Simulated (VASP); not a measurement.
# CaS (Oldhamite): band structure with HSE03

The system is CaS (Oldhamite).

```
CELL_PARAMETERS angstrom
0.00000 2.84300 2.84300
2.84300 0.00000 2.84300
2.84300 2.84300 0.00000
ATOMIC_POSITIONS crystal
Ca 0.00000 0.00000 0.00000
S 0.50000 0.50000 0.50000
```

| Item | Value |
| --- | --- |
| Program | VASP 6.6.1 |
| Task | band structure |
| Functional | HSE03 |
| Potentials or basis | VASP PAW PBE potentials, release 64 (Ca_sv, S) |
| Cutoff | 520 eV |
| k mesh | 6 × 6 × 6 |
| Occupations | gaussian, width 0.02 eV |
| Spin | no spin polarisation |
| Ladder | free |
| Grid for exact exchange (PRECFOCK) | Fast |
| Further INCAR settings | ALGO = Normal; EDIFF = 1e-06; NBANDS = 15 |

* Pressure: 0.6 GPa
* Band gap on the k mesh: 3.19 eV, indirect (least direct gap 4.08 eV)
* Band gap along the path: 3.18 eV, indirect (least direct gap 4.08 eV)

Levels at the corners of the path, in eV from the valence-band top:
| point | band 6 | band 7 | band 8 | band 9 | band 10 | band 11 |
| --- | --- | --- | --- | --- | --- | --- |
| Γ | 0.00 | 0.00 | 0.00 | 5.01 | 5.24 | 5.24 |
| X | -2.50 | -0.89 | -0.89 | 3.18 | 6.91 | 6.91 |
| X | -2.50 | -0.89 | -0.89 | 3.18 | 6.91 | 6.91 |
| W | -1.93 | -1.93 | -1.66 | 5.91 | 5.91 | 7.14 |
| W | -1.93 | -1.93 | -1.66 | 5.91 | 5.91 | 7.14 |
| K | -2.22 | -2.01 | -1.10 | 4.61 | 7.67 | 7.68 |
| K | -2.22 | -2.01 | -1.10 | 4.61 | 7.67 | 7.68 |
| Γ | 0.00 | 0.00 | 0.00 | 5.01 | 5.24 | 5.24 |
| Γ | 0.00 | 0.00 | 0.00 | 5.01 | 5.24 | 5.24 |
| L | -3.34 | -1.21 | -1.21 | 5.99 | 7.42 | 7.66 |
| L | -3.34 | -1.21 | -1.21 | 5.99 | 7.42 | 7.66 |
| U | -2.22 | -2.01 | -1.10 | 4.61 | 7.67 | 7.68 |
| U | -2.22 | -2.01 | -1.10 | 4.61 | 7.67 | 7.68 |
| W | -1.93 | -1.93 | -1.66 | 5.91 | 5.91 | 7.14 |
| W | -1.93 | -1.93 | -1.66 | 5.91 | 5.91 | 7.14 |
| L | -3.34 | -1.21 | -1.21 | 5.99 | 7.42 | 7.66 |
| L | -3.34 | -1.21 | -1.21 | 5.99 | 7.42 | 7.66 |
| K | -2.22 | -2.01 | -1.10 | 4.61 | 7.67 | 7.68 |
| U | -2.22 | -2.01 | -1.10 | 4.61 | 7.67 | 7.68 |
| X | -2.50 | -0.89 | -0.89 | 3.18 | 6.91 | 6.91 |

It took 20 min on 4 MPI ranks on Intel(R) Xeon(R) Platinum 8375C CPU @ 2.90GHz (Ice Lake), on a shared host, peak memory 0.34 GiB a rank.

Caveat: the PAW data sets were made with another functional, which shifts forces and pressure a little.
